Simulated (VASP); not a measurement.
# Ca: relaxation of the atoms with PBE+D3

The system is Ca, a slab with vacuum.

```
Ca
1.0
     3.81429    0.00000    0.00000
     1.26444    3.59861    0.00000
     0.00000    0.00000   24.33655
Ca
4
Direct
  0.25310 0.25310 0.30818
  0.75516 0.75516 0.43606
  0.25723 0.25723 0.56394
  0.75929 0.75929 0.69182
```

The slab is cut from a database's or a generator's crystal, which needn't be the stable form of the element.

The cell isn't the ideal one: the (1 0 1) slab of Ca, cut from the database cell, not relaxed.

```yaml
Program: VASP 6.6.1
Task: relaxation of the atoms
Functional: PBE
Dispersion: D3
Potentials_or_basis: VASP PAW PBE potentials, release 64 (Ca_sv)
Cutoff: 520 eV
k_mesh: 7 × 7 × 1
Occupations: gaussian, width 0.05 eV
Spin: no spin polarisation
Dipole_correction: yes
Atoms_held_fixed_from_0: "[0, 1]"
Further_INCAR_settings: ALGO = Normal; EDIFF = 1e-06; IBRION = 2; EDIFFG = -0.005; NSW = 40
```

The energy gained by relaxing is 3.9 meV/atom. The ionic steps are 12. The band gap on the k mesh is none (metal or under the smearing width). The dispersion energy per atom is -0.123 eV.

The path:
```csv
step,energy change (eV),largest force (eV/Å),pressure (GPa)
1,0.0000,0.1413,-0.27
2,-0.0013,0.1424,-0.26
3,-0.0047,0.1461,-0.25
4,-0.0081,0.1530,-0.22
5,-0.0082,0.1548,-0.21
6,-0.0089,0.1557,-0.21
7,-0.0107,0.1586,-0.19
8,-0.0135,0.1624,-0.16
9,-0.0156,0.1666,-0.09
10,-0.0156,0.1663,-0.10
11,-0.0156,0.1704,-0.11
12,-0.0157,0.1658,-0.11
```

Final structure:
```xyz
4
Lattice="3.8143 0.0000 0.0000 1.2644 3.5986 0.0000 0.0000 0.0000 24.3365" Properties=species:S:1:pos:R:3 pbc="T T T"
Ca    1.2854    0.9108    7.5000
Ca    3.8353    2.7175   10.6122
Ca    1.3064    0.9257   13.6418
Ca    3.8556    2.7320   16.5805
```

Levels at points of the mesh, in eV from the Fermi level:
| k point | band 16 | band 17 | band 18 | band 19 | band 20 | band 21 | band 22 | band 23 | band 24 |
| --- | --- | --- | --- | --- | --- | --- | --- | --- | --- |
| (0.00, 0.00, 0.00) | -22.90 | -3.93 | -3.39 | -2.54 | -1.50 | 0.00 | 0.34 | 0.95 | 1.25 |

Run time: 21 min on 1 thread of Intel(R) Xeon(R) Platinum 8259CL CPU @ 2.50GHz (Skylake/Cascade Lake), with other jobs on the host, peak memory 0.46 GiB.
